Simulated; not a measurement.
## Energy ranking of TiSeS structures

The calculation used DFT PBE, scalar-relativistic, plane waves, PAW. All cells share a 420 eV cutoff and Γ-centred k meshes spaced at most about 0.3 Å⁻¹ (about 0.25 or finer for metals, 2π included). Spin is collinear in cells that carry moments; the others ran without spin or lost their moments.

The zero of energy is the elements' standard structures at the same level; no fitted shifts are applied.

Temperature and zero-point effects are left out. Only the structures computed here compete, so a lower one can exist. Weakly bound directions are ill-defined at this level, which has no dispersion term (P3m1), and this can change margins and order among such cells. The zero gap of P3m1, P4mm, P6_3/mmc, P4/mmm may come from the functional, which often closes small gaps. The reference forms of S and Se are held partly by dispersion forces, which this level lacks. Another magnetic order may lie lower.

Invented guesses and database cells were relaxed alike, and ends that match in structure, energy and magnetic state were merged. ΔE counts from the first row. Coordination counts S or Se atoms around Ti (for each partner element, those within 1.25 times its shortest distance or 1.15 times the sum of covalent radii, where it is the nearest in units of that sum or under 1.3; a plus sign parts groups by distance over the sum of covalent radii). The ends were matched against large subsets of the Crystallography Open Database and the Materials Project, so a missing match doesn't prove that a structure is unreported.

```
#              reached from  type and space group  atoms  Å³/atom  coordination  ΔE (meV/atom)  gap on mesh (eV)           moments       in databases
1  a Materials Project cell        P3m1 (No. 156)      3     23.5          Ti 6              0              0.00              none  Materials Project
2               random cell         P4mm (No. 99)      3     21.1        Ti 1+5            368              0.00              none           no match
3               random cell    P6_3/mmc (No. 194)      6     23.9        Ti 3+6           1014              0.00  parallel, 0.7 μB           no match
4               random cell      P4/mmm (No. 123)      3     24.4          Ti 2           1739              0.00  parallel, 1.4 μB           no match
```

The lowest: Space group P3m1 (No. 156), trigonal, a = 3.479 Å, c = 6.717 Å. Around Ti lie 3 S at 2.41 Å and 3 Se at 2.58 Å; Se has 3 Ti at 2.58 Å; around S lie 3 Ti at 2.41 Å. Its energy over the elements is −1.22 eV/atom. A negative formation energy is needed for stability but isn't enough: competing phases decide. Materials Project cells can be hypothetical, and an observed structure of this formula, if there is one, may be missing.

```
Ti Se S
1.0
     3.47863    0.00000    0.00000
    -1.73931    3.01258    0.00000
     0.00000    0.00000    6.71741
Ti Se S
1 1 1
Direct
  0.33333 0.66667 0.98580
  0.66667 0.33333 0.22743
  0.00000 0.00000 0.78677
```

The second: Space group P4mm (No. 99), tetragonal, a = 3.639 Å, c = 4.789 Å. Ti has 1 S at 2.13 Å, 4 Se at 2.64 Å and 1 S at 2.66 Å; Se has 4 Ti at 2.64 Å; around S lie 1 Ti at 2.13 Å and 1 Ti at 2.66 Å. Counting S or Se atoms around Ti, the first has Ti 6 and the second has Ti 1+5. Cells relaxed within their symmetry can be saddle points.

```
Ti Se S
1.0
     3.63886    0.00000    0.00000
     0.00000    3.63886    0.00000
     0.00000    0.00000    4.78873
Ti Se S
1 1 1
Direct
  0.00000 0.00000 0.90876
  0.50000 0.50000 0.78744
  0.00000 0.00000 0.35313
```

Some types were kept out of the candidates beforehand, so the set may lack a known form.
